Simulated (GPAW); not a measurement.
# Pb (Fm-3m) in GPAW: settings compared

One crystal, Pb, is run at these levels: BLYP, PBE; tasks: relaxation of cell and atoms, single point.

Everything below comes from runs of GPAW 26.7.0. Logs are shortened: lines on timing, memory, paths and dates and some standing lists are left out, and cuts for length are marked. The log counts tension as positive stress, the text compression.

### 1 Starting point

It takes space group Fm-3m (No. 225, cubic). The conventional cell has a = 4.950 Å, b = 4.950 Å, c = 4.950 Å, α = 90.00°, β = 90.00°, γ = 90.00°. Pb (site symmetry m-3m) is surrounded by 12 Pb at 3.50 Å.

### 2 Relaxation of cell and atoms, BLYP, target pressure 5 GPa, at which the enthalpy is minimised

run.py

```python
from ase.filters import FrechetCellFilter
from ase.io import read, write
from ase.optimize import BFGS
from ase.units import GPa
from gpaw import GPAW, PW, setup_paths

setup_paths.insert(0, '.')

atoms = read('Pb.xyz')

calc = GPAW(mode=PW(600),
            xc='BLYP',
            kpts={'size': (9, 9, 9), 'gamma': True},
            occupations={'name': 'fermi-dirac', 'width': 0.05},
            nbands=14,
            convergence={'density': 1e-05, 'forces': 0.0001},
            eigensolver='davidson',
            maxiter=150,
            txt='gpaw.txt')
atoms.calc = calc
opt = BFGS(FrechetCellFilter(atoms, scalar_pressure=5 * GPa), trajectory='relax.traj', logfile='-')
done = opt.run(fmax=0.05, steps=40)
calc.write('gs.gpw')
write('result.traj', atoms)
print('Converged:', done)
print('Cell:', atoms.cell.cellpar().round(4))
print('Volume:', round(atoms.get_volume(), 4))
print(atoms.get_scaled_positions().round(5))
```

Pb.xyz

```xyz
1
Lattice="0.0000000000 2.4750200000 2.4750200000 2.4750200000 0.0000000000 2.4750200000 2.4750200000 2.4750200000 0.0000000000" Properties=species:S:1:pos:R:3 pbc="T T T"
Pb     0.0000000000      0.0000000000      0.0000000000
```

Potentials or basis: PAW data sets generated in the run's folder for this functional, pw.

On the command line:

```
gpaw-setup -f BLYP Pb
OMP_NUM_THREADS=1 python run.py
```

gpaw.txt:

```text
__  _  _
 | _ |_)|_||  |
 |__||  | ||/\| - 26.7.0

Input parameters:
  mode=PW(ecut=600.0),
  convergence={'density': 1e-05, 'forces': 0.0001},
  eigensolver=Davidson(niter=2),
  kpts=MonkhorstPack(size=(9, 9, 9), gamma=True),
  maxiter=150,
  nbands=14,
  occupations=Occupations(name='fermi-dirac', width=0.05),
  xc=XC(name='BLYP')

Diagonalizing LCAO Hamiltonian
Converting LCAO to pw mode

       Pb

Atoms  # Å, Bohr magnetons
|   | symbol |        x |        y |        z |    initial magnetic moments |
|---|--------|----------|----------|----------|-----------------------------|
| 0 |     Pb | 0.000000 | 0.000000 | 0.000000 | ( 0.0000,  0.0000,  0.0000) |

Unit cell  # Å
| periodic |        x |        y |        z |  lengths |    angles |
|----------|----------|----------|----------|----------|-----------|
|      yes | 0.000000 | 2.475020 | 2.475020 | 3.500207 | 60.000000 |
|      yes | 2.475020 | 0.000000 | 2.475020 | 3.500207 | 60.000000 |
|      yes | 2.475020 | 2.475020 | 0.000000 | 3.500207 | 60.000000 |

Number of symmetries: 48
Symmetry operations  # r_c * U_cc + t_c -> r_c
|    | kind |            matrix            |
|----|------|------------------------------|
|  0 |  σ   |  1, 0, 0,  1, 0,-1,  1,-1, 0 |
|  1 |  C2  |  1, 0, 0,  1,-1, 0,  1, 0,-1 |
|  2 |  E   |  1, 0, 0,  0, 1, 0,  0, 0, 1 |
|  3 |  σ   |  1, 0, 0,  0, 0, 1,  0, 1, 0 |
|  4 |  C4  |  1, 0,-1,  1, 0, 0,  1,-1, 0 |
|  5 |  S6  |  1, 0,-1,  1,-1, 0,  1, 0, 0 |
|  6 |  σ   |  1, 0,-1,  0, 1,-1,  0, 0,-1 |
|  7 |  C3  |  1, 0,-1,  0, 0,-1,  0, 1,-1 |
|  8 |  S6  |  1,-1, 0,  1, 0, 0,  1, 0,-1 |
|  9 |  C4  |  1,-1, 0,  1, 0,-1,  1, 0, 0 |
| 10 |  C3  |  1,-1, 0,  0,-1, 1,  0,-1, 0 |
| 11 |  σ   |  1,-1, 0,  0,-1, 0,  0,-1, 1 |
| 12 |  σ   |  0, 1, 0,  1, 0, 0,  0, 0, 1 |
| 13 |  C4  |  0, 1, 0,  0, 1,-1, -1, 1, 0 |
[... 136 lines left out ...]
convergence criteria:
- Maximum integral of absolute [dens]ity change: 1e-05 electrons / valence electron
- Maximum change in the atomic [forces] across last 2 cycles: 0.0001 eV/Ang OR
Maximum error relative to the maximum force is below inf
- Maximum [total energy] change in last 3 cyles: 0.0005 eV / valence electron
- Maximum integral of absolute [eigenst]ate change: 4e-08 eV^2 / valence electron
maximum number of iterations: 150

SCF iterations
|iter     | |      energy | eigst |  dens |force |
|---------|-|-------------|-------|-------|------|
|iter:   1| |   -3.067432 | -0.21 |       |      |
|iter:   2| |   -3.070041 | -1.86 | -1.90 |      |
|iter:   3| |   -3.065890c| -2.27 | -1.92 |      |
|iter:   4| |   -3.064418c| -3.87 | -2.39 |      |
|iter:   5| |   -3.064501c| -4.13 | -2.70 |      |
|iter:   6| |   -3.064504c| -5.07 | -3.82 |      |
|iter:   7| |   -3.064505c| -5.80 | -4.16 |      |
|iter:   8| |   -3.064506c| -6.78 | -4.52 |      |
|iter:   9| |   -3.064506c| -6.97 | -5.19c|      |
|iter:  10| |   -3.064506c| -8.21c| -5.68c|      |
|iter:  11| |   -3.064506c| -8.68c| -6.08c|-21.87c|

Converged in 11 steps
Energy contributions relative to reference atoms: (reference = -567303.352996)

Energy contributions:
  Kinetic:          10.489303
  Coulomb:         -10.293766
  Zero:              0.115703
  External:          0.000000
  Xc:               -3.374060
  Entropy:          -0.003370
  Spinorbit:         0.000000
  ----------------------------
  Free energy:      -3.066191
  Extrapolated:     -3.064506
[... 25 lines left out ...]
Stress tensor  # eV/Ang^3
|         x |         y |         z |
|-----------|-----------|-----------|
| -0.035144 |  0.000000 | -0.000000 |
|  0.000000 | -0.035144 | -0.000000 |
| -0.000000 | -0.000000 | -0.035144 |

Forces  # eV/Ang
|       x |       y |       z |
|---------|---------|---------|
| 0.00000 | 0.00000 | 0.00000 |  # Pb   0

Interpolating wave functions to new cell

       Pb

Atoms  # Å, Bohr magnetons
|   | symbol |        x |        y |        z |    initial magnetic moments |
|---|--------|----------|----------|----------|-----------------------------|
| 0 |     Pb | 0.000000 | 0.000000 | 0.000000 | ( 0.0000,  0.0000,  0.0000) |

Unit cell  # Å
| periodic |         x |        y |        z |  lengths |    angles |
|----------|-----------|----------|----------|----------|-----------|
|      yes | -0.000000 | 2.479244 | 2.479244 | 3.506181 | 60.000000 |
|      yes |  2.479244 | 0.000000 | 2.479244 | 3.506181 | 60.000000 |
|      yes |  2.479244 | 2.479244 | 0.000000 | 3.506181 | 60.000000 |

Number of symmetries: 48
Symmetry operations  # r_c * U_cc + t_c -> r_c
|    | kind |            matrix            |
|----|------|------------------------------|
|  0 |  σ   |  1, 0, 0,  1, 0,-1,  1,-1, 0 |
|  1 |  C2  |  1, 0, 0,  1,-1, 0,  1, 0,-1 |
|  2 |  E   |  1, 0, 0,  0, 1, 0,  0, 0, 1 |
|  3 |  σ   |  1, 0, 0,  0, 0, 1,  0, 1, 0 |
|  4 |  C4  |  1, 0,-1,  1, 0, 0,  1,-1, 0 |
|  5 |  S6  |  1, 0,-1,  1,-1, 0,  1, 0, 0 |
|  6 |  σ   |  1, 0,-1,  0, 1,-1,  0, 0,-1 |
|  7 |  C3  |  1, 0,-1,  0, 0,-1,  0, 1,-1 |
|  8 |  S6  |  1,-1, 0,  1, 0, 0,  1, 0,-1 |
|  9 |  C4  |  1,-1, 0,  1, 0,-1,  1, 0, 0 |
| 10 |  C3  |  1,-1, 0,  0,-1, 1,  0,-1, 0 |
| 11 |  σ   |  1,-1, 0,  0,-1, 0,  0,-1, 1 |
| 12 |  σ   |  0, 1, 0,  1, 0, 0,  0, 0, 1 |
| 13 |  C4  |  0, 1, 0,  0, 1,-1, -1, 1, 0 |
[... 136 lines left out ...]
convergence criteria:
- Maximum integral of absolute [dens]ity change: 1e-05 electrons / valence electron
- Maximum change in the atomic [forces] across last 2 cycles: 0.0001 eV/Ang OR
Maximum error relative to the maximum force is below inf
- Maximum [total energy] change in last 3 cyles: 0.0005 eV / valence electron
- Maximum integral of absolute [eigenst]ate change: 4e-08 eV^2 / valence electron
maximum number of iterations: 150

SCF iterations
|iter     | |      energy | eigst |  dens |force |
|---------|-|-------------|-------|-------|------|
|iter:   1| |   -3.071119 |       |       |      |
|iter:   2| |   -3.070904 | -4.60 | -2.51 |      |
|iter:   3| |   -3.069819c| -3.76 | -2.53 |      |
|iter:   4| |   -3.069791c| -5.25 | -3.21 |      |
|iter:   5| |   -3.069817c| -4.86 | -3.47 |      |
|iter:   6| |   -3.069817c| -6.05 | -4.59 |      |
|iter:   7| |   -3.069818c| -6.62 | -4.90 |      |
|iter:   8| |   -3.069818c| -8.24c| -5.02c|      |
|iter:   9| |   -3.069818c| -8.49c| -5.55c|-22.81c|

Converged in 9 steps
Energy contributions relative to reference atoms: (reference = -567303.352996)
[... 37 lines left out ...]
Stress tensor  # eV/Ang^3
|         x |         y |         z |
|-----------|-----------|-----------|
| -0.033340 |  0.000000 |  0.000000 |
|  0.000000 | -0.033340 | -0.000000 |
|  0.000000 | -0.000000 | -0.033340 |

Forces  # eV/Ang
|        x |       y |       z |
|----------|---------|---------|
| -0.00000 | 0.00000 | 0.00000 |  # Pb   0

Interpolating wave functions to new cell

       Pb

Atoms  # Å, Bohr magnetons
|   | symbol |        x |         y |         z |    initial magnetic moments |
|---|--------|----------|-----------|-----------|-----------------------------|
| 0 |     Pb | 0.000000 | -0.000000 | -0.000000 | ( 0.0000,  0.0000,  0.0000) |

Unit cell  # Å
| periodic |         x |        y |         z |  lengths |    angles |
|----------|-----------|----------|-----------|----------|-----------|
|      yes | -0.000000 | 2.484303 |  2.484303 | 3.513335 | 60.000000 |
|      yes |  2.484303 | 0.000000 |  2.484303 | 3.513335 | 60.000000 |
|      yes |  2.484303 | 2.484303 | -0.000000 | 3.513335 | 60.000000 |

Number of symmetries: 48
Symmetry operations  # r_c * U_cc + t_c -> r_c
|    | kind |            matrix            |
|----|------|------------------------------|
|  0 |  σ   |  1, 0, 0,  1, 0,-1,  1,-1, 0 |
|  1 |  C2  |  1, 0, 0,  1,-1, 0,  1, 0,-1 |
|  2 |  E   |  1, 0, 0,  0, 1, 0,  0, 0, 1 |
|  3 |  σ   |  1, 0, 0,  0, 0, 1,  0, 1, 0 |
|  4 |  C4  |  1, 0,-1,  1, 0, 0,  1,-1, 0 |
|  5 |  S6  |  1, 0,-1,  1,-1, 0,  1, 0, 0 |
|  6 |  σ   |  1, 0,-1,  0, 1,-1,  0, 0,-1 |
|  7 |  C3  |  1, 0,-1,  0, 0,-1,  0, 1,-1 |
|  8 |  S6  |  1,-1, 0,  1, 0, 0,  1, 0,-1 |
|  9 |  C4  |  1,-1, 0,  1, 0,-1,  1, 0, 0 |
| 10 |  C3  |  1,-1, 0,  0,-1, 1,  0,-1, 0 |
| 11 |  σ   |  1,-1, 0,  0,-1, 0,  0,-1, 1 |
| 12 |  σ   |  0, 1, 0,  1, 0, 0,  0, 0, 1 |
| 13 |  C4  |  0, 1, 0,  0, 1,-1, -1, 1, 0 |
[... 136 lines left out ...]
convergence criteria:
- Maximum integral of absolute [dens]ity change: 1e-05 electrons / valence electron
- Maximum change in the atomic [forces] across last 2 cycles: 0.0001 eV/Ang OR
Maximum error relative to the maximum force is below inf
- Maximum [total energy] change in last 3 cyles: 0.0005 eV / valence electron
- Maximum integral of absolute [eigenst]ate change: 4e-08 eV^2 / valence electron
maximum number of iterations: 150

SCF iterations
|iter     | |      energy | eigst |  dens |force |
|---------|-|-------------|-------|-------|------|
|iter:   1| |   -3.077706 |       |       |      |
|iter:   2| |   -3.077399 | -4.43 | -2.43 |      |
|iter:   3| |   -3.075849c| -3.57 | -2.46 |      |
|iter:   4| |   -3.075805c| -5.09 | -3.13 |      |
|iter:   5| |   -3.075843c| -4.70 | -3.39 |      |
|iter:   6| |   -3.075843c| -5.91 | -4.48 |      |
|iter:   7| |   -3.075844c| -6.47 | -4.81 |      |
|iter:   8| |   -3.075844c| -8.12c| -4.94 |      |
|iter:   9| |   -3.075844c| -8.37c| -5.48c|      |
|iter:  10| |   -3.075844c| -9.22c| -6.16c|-22.63c|

Converged in 10 steps
Energy contributions relative to reference atoms: (reference = -567303.352996)

Energy contributions:
  Kinetic:          10.046015
  Coulomb:          -9.938085
  Zero:              0.114380
  External:          0.000000
  Xc:               -3.296437
  Entropy:          -0.003433
  Spinorbit:         0.000000
  ----------------------------
  Free energy:      -3.077560
  Extrapolated:     -3.075844
[... 25 lines left out ...]
Stress tensor  # eV/Ang^3
|         x |         y |         z |
|-----------|-----------|-----------|
| -0.031231 | -0.000000 | -0.000000 |
| -0.000000 | -0.031231 | -0.000000 |
| -0.000000 | -0.000000 | -0.031231 |

Forces  # eV/Ang
|       x |        y |       z |
|---------|----------|---------|
| 0.00000 | -0.00000 | 0.00000 |  # Pb   0

# Writing to gs.gpw (mode='')
```

It took 23 s on 1 thread of Arm Neoverse V1, shared host; peak memory 0.16 GiB.

Results:

```yaml
Free_energy: -3.0776 eV
Relaxed_volume: 30.67 Å³/atom
Relaxed_cell: a = 3.513 Å, b = 3.513 Å, c = 3.513 Å, α = 60.00°, β = 60.00°, γ = 60.00°
Space_group_after_relaxing_to_0.05_Å: Fm-3m (No. 225)
Energy_change_on_relaxing_the_enthalpy_is_what_falls: -11.3 meV/atom
Ionic_steps: 3
Pressure_after_relaxing: 5.0 GPa
Band_gap_on_the_k_mesh: none (metal or under the smearing width)
```

Step by step:
```tsv
step	energy change (eV)	largest force (eV/Å)	pressure (GPa)	volume (Å³)
1	0.0000	0.0000	5.63	30.32
2	-0.0053	0.0000	5.34	30.48
3	-0.0113	0.0000	5.00	30.67
```

Final structure:
```
CELL_PARAMETERS angstrom
0.00000 2.48430 2.48430
2.48430 0.00000 2.48430
2.48430 2.48430 0.00000
ATOMIC_POSITIONS crystal
Pb 0.00000 0.00000 0.00000
```

Caveat: the real-space grid changes only in steps as the cell moves. The run has no spin-orbit coupling, so splittings on Pb are missing.

(Part 1 of 2 ends here.)
